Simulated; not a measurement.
# Bi2Pd (I4/mmm): equation of state

An exercise on one series of results from a longer session: the logs are not shown, and one member is left open.

Method: DFT r²SCAN, scalar-relativistic, plane waves, PAW.

## The system as given

Symmetry: I4/mmm, No. 139, tetragonal system. The conventional cell has a = 3.386 Å, b = 3.386 Å, c = 13.225 Å, α = 90.00°, β = 90.00°, γ = 90.00°. Around Bi (site symmetry 4mm) lie 4 Pd at 2.97 Å and 5 Bi at 3.39 to 3.51 Å. Pd (site symmetry 4/mmm) has 8 Bi at 2.97 Å and 4 Pd at 3.39 Å as nearest neighbours.

Structure file:

```cif
data_structure
_symmetry_space_group_name_H-M 'I4/mmm'
_symmetry_Int_Tables_number 139
_cell_length_a 3.3860
_cell_length_b 3.3860
_cell_length_c 13.2253
_cell_angle_alpha 90.000
_cell_angle_beta 90.000
_cell_angle_gamma 90.000
_cell_volume 151.63
loop_
_atom_site_label
_atom_site_type_symbol
_atom_site_symmetry_multiplicity
_atom_site_Wyckoff_symbol
_atom_site_fract_x
_atom_site_fract_y
_atom_site_fract_z
_atom_site_occupancy
Bi1 Bi 4 e 0.00000 0.00000 0.36717 1
Pd1 Pd 2 a 0.00000 0.00000 0.00000 1
```

An earlier run at r²SCAN left this cell at 25.272 Å³/atom and -0.06 GPa (16×16×16 mesh).

Volume factors to run: 0.980, 1.020, 0.960, 1.040.

Set-up of the first run:

The input, input.yaml:

```yaml
crystal:
  lattice:
    - [-1.6816605531, 1.6816605531, 6.5682861333]
    - [1.6816605531, -1.6816605531, 6.5682861333]
    - [1.6816605531, 1.6816605531, -6.5682861333]
  atoms:
    - { symbol: Bi, position: [0.3671663545, 0.3671663545, 0.0] }
    - { symbol: Bi, position: [0.6328336455, 0.6328336455, 0.0] }
    - { symbol: Pd, position: [0.0, 0.0, 0.0] }
basis:
  ecutwfc: 500
  ecutrho_ratio: 4
kpoints:
  mp_grid: { grid: [16, 16, 16] }
hamiltonian:
  xc: r2scan
scf:
  occupations: { method: gaussian, width: 0.05 }
output:
  forces: true
  stress: true
  eigenvalues: true
relax:
  f_tol: 0.01
  max_steps: 40
  cell: { stress_tol: 0.1, fix: [volume] }
```

Run with:

```console
$ dft run input.yaml --threads 2 --pin off --max-ram 5120MiB --backend cpu --events-out ev --progress --plain --runs-dir out
```

Steps of the session up to this table: Volume × 0.980; Volume × 1.020; At 0.960 of the relaxed volume; At 1.040 of the relaxed volume.

One of the session's tables, all rows but one given; the rest of the session is left out.

It belongs to the step «Energy and pressure against volume». 

```
volume (Å³/atom)  energy (meV/atom)  pressure (GPa)
          24.261               6.83            2.36
          24.767                  ?               ?
          25.272               0.00           -0.06
          25.778               1.69           -1.00
          26.283               5.94           -1.71
```

**Question.** Estimate the row for volume (Å³/atom) = 24.767.

Worked estimate for «energy (meV/atom)». A straight line through the neighbours (24.261, 6.83) and (25.272, 0.00) gives 6.83 + (0.00 − 6.83) × (24.767 − 24.261) / (25.272 − 24.261) = 3.41; a parabola fitted to 3 rows on both sides gives 1.71.

**Answer.** energy (meV/atom): 1.49; pressure (GPa): 1.05. In «energy (meV/atom)» the line misses by +1.92 and the parabola by +0.22.

Wall times with 3 atoms in the input, where recorded: r2SCAN single point, 3 min; r2SCAN fixed-volume relaxation (4 runs), 2.8 to 3.6 min each. They ran on 2 threads of Arm Neoverse V2. The times give a sense of scale, and aren't a controlled comparison. The hosts were shared, so the times are rough. The program was a development build.
